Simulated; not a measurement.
## SiTe2: the effect of functional

SiTe2:

```
Te Si
1.0
     3.74911    0.00000    0.00000
    -1.87455    3.24682    0.00000
     0.00000    0.00000    6.98341
Te Si
2 1
Cartesian
  1.8746 1.0823 1.5824
  0.0000 2.1645 5.4010
  0.0000 0.0000 0.0000
```

The cell comes from a database or a generator and needn't be the stable form of this composition.

The cell isn't the ideal one: volume scaled by 0.96.

Alike in all runs:

| Quantity | Value |
| --- | --- |
| Program | unnamed code |
| Task | single point |
| Potentials or basis | built-in PAW |
| k mesh | 8 × 8 × 4 |
| Occupations | fermi-dirac, width 0.05 eV |
| Spin | no spin polarisation |

```csv
functional,cutoff,pressure (GPa),largest force (eV/Å)
LDA,420 eV (not typed: the program's choice for these potentials),?,?
PBEsol,420 eV (not typed: the program's choice for these potentials),0.7,0.42
r2SCAN,500 eV (not typed: the program's choice for these potentials),2.5,0.41
```

**Question.** What does the run with functional LDA give?

**Answer.** Pressure -0.4 GPa; largest force 0.33 eV/Å.

Caveats: the PAW data sets come from PBE, with cores solved anew for the run's functional, which leaves a small shift of forces and pressure; this functional lacks dispersion, which binds the layers, so the pressure and a relaxed spacing across them are unreliable (some runs).

Runs at the PBE level aren't shown here.

Wall-clock times with 3 atoms in the input: LDA single point, 3 s; PBEsol single point, 3 s; r2SCAN single point, 6.5 s. They ran on one thread of Intel Xeon at 2.3 GHz. Launch command: `dft run input.yaml --threads 1 --pin off --max-ram 3584MiB --backend cpu --events-out ev --progress --plain --runs-dir out`. This isn't a like-for-like benchmark. The hosts were shared, so the times are rough. The program was a development build.
